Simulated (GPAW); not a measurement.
Runs of GPAW 26.7.0 on TiSi. It takes space group Amm2 (No. 38, orthorhombic). The conventional cell has a = 3.799 Å, b = 3.613 Å, c = 4.279 Å, α = 90.00°, β = 90.00°, γ = 90.00°. Ti (site symmetry mm2) is surrounded by 8 Si at 2.62 to 2.90 Å and 4 Ti at 2.80 Å. Si (site symmetry mm2) has 8 Ti at 2.62 to 2.90 Å and 4 Si at 2.80 Å as nearest neighbours. The cell comes from a database or a generator and needn't be the stable form of this composition.

```tsv
task	level	potentials or basis	U	cell	k mesh	optimizer	fmax	max steps	convergence	band path	gap on the mesh (eV)	pressure (GPa)	relaxed volume (Å³/atom)	largest force (eV/Å)
single point	PBEsol+U	PAW data sets generated in the run's folder for this functional, pw	Ti d U = 5 eV	as given	7 × 10 × 10	-	-	-	-	-	none	(a)	-	0.06
relaxation of cell and atoms	PBEsol+D3(BJ)	PAW data sets generated in the run's folder for this functional, pw	-	relaxed	6 × 8 × 8	BFGS	0.02 eV/Å	60	density=1e-05 forces=0.0001	-	none	0.2	(c)	0.01
relaxation of cell and atoms	PBEsol+D4	PAW data sets generated in the run's folder for this functional, pw	-	relaxed	6 × 8 × 8	BFGS	0.02 eV/Å	60	density=1e-05 forces=0.0001	-	none	-0.1	13.91	-
single point	PBEsol+U	PAW data sets generated in the run's folder for this functional, pw	Ti d U = 4 eV	as given	7 × 10 × 10	-	-	-	-	-	none	1.1	-	0.05
band structure	LDA	the program's PAW data sets (release 1.2.1) made for this functional, pw	-	as given	7 × 10 × 10	-	-	-	-	GXSRAZGYX1A1TY,ZT	-	-7.8	-	(b)
```

Alike in all rows: no spin polarisation; cutoff (eV) 600; smearing fermi-dirac 0.05 eV.

Q: Fill in the values left out.

A: (a) 3.0; (b) 0.03; (c) 13.49.

Caveats: U without spin polarisation on a metal has little footing (some runs); the U is typed as a test and isn't derived for this compound (some runs); the real-space grid changes only in steps as the cell moves (some runs); pairwise dispersion overbinds metals, which lowers pressure and volume (some runs).

A gap of «none» marks a metal or a gap under the smearing width.

Runs at the PBE level aren't shown here.

Wall times with 2 atoms in the input: PBEsol+U single point (2 runs), 46 to 47 s each; LDA band structure, 51 s; PBEsol+D3(BJ) cell relaxation, 2.9 min; PBEsol+D4 cell relaxation, 3.8 min. They ran on one thread of Arm Neoverse V1. The times give a sense of scale, and aren't a controlled comparison. The hosts were shared with other jobs.
